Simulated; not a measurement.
## HgTe: energy along a strain

HgTe, Cmcm, a = 5.933 Å, b = 6.957 Å, c = 5.878 Å. This isn't the usual stable structure of the compound. The program: PBE, PAW, 420 eV, Γ-centred 10×10×8 mesh on 4 atoms, Gaussian smearing 0.15 eV; no spin polarisation. Cell vectors (Å): 2.966 -3.478 0.000; 2.966 3.478 0.000; 0.000 0.000 5.878. The cell is strained by x per cent times the pattern (0 0 0 0 1 0) in the order xx yy zz yz xz xy (engineering shears), with fractional coordinates held. y is the free energy over the start, V0 = 30.327 Å³/atom. Symmetry makes y even in x.

| x (%) | y (meV/atom) |
| --- | --- |
| -6.00 | ? |
| -3.00 | 1.21 |
| 0.00 | 0.00 |
| 0.75 | 0.08 |
| 1.50 | 0.30 |
| 2.25 | 0.68 |
| 3.75 | 1.89 |
| 4.50 | 2.72 |
| 5.25 | 3.71 |

**Question.** Fit y = c2 x² + c4 x⁴ to the other rows, get the stiffness along the pattern, and predict the missing energy.

**Answer.** Least squares on the rows shown. y = 0.1341 x² + 1.539×10⁻⁵ x⁴. The clamped-ion stiffness p·C·p = 2 × 1.341 eV × 160.2 / 30.327 Å³ = 14.2 GPa, which is C55 in these axes. At x = -6.00 the fit asked for gives 4.85 meV/atom. The run gave 4.84 meV/atom, so the fit is 0.01 meV/atom too high, a small miss on the scale of the series.

Spin–orbit coupling is left out, which can shift energies with elements as heavy as these.

Timing: 9 of the runs behind this (PBE single point; inputs of 4 atoms) took 17 to 27 s of wall time each (median 19 s), on one thread of AMD EPYC 9R45 (Zen 5). Launch command: `dft run input.yaml --threads 1 --pin off --max-ram 2560MiB --backend cpu --events-out ev --progress --plain --runs-dir out`. The hosts were shared with other jobs. The program was a development build.
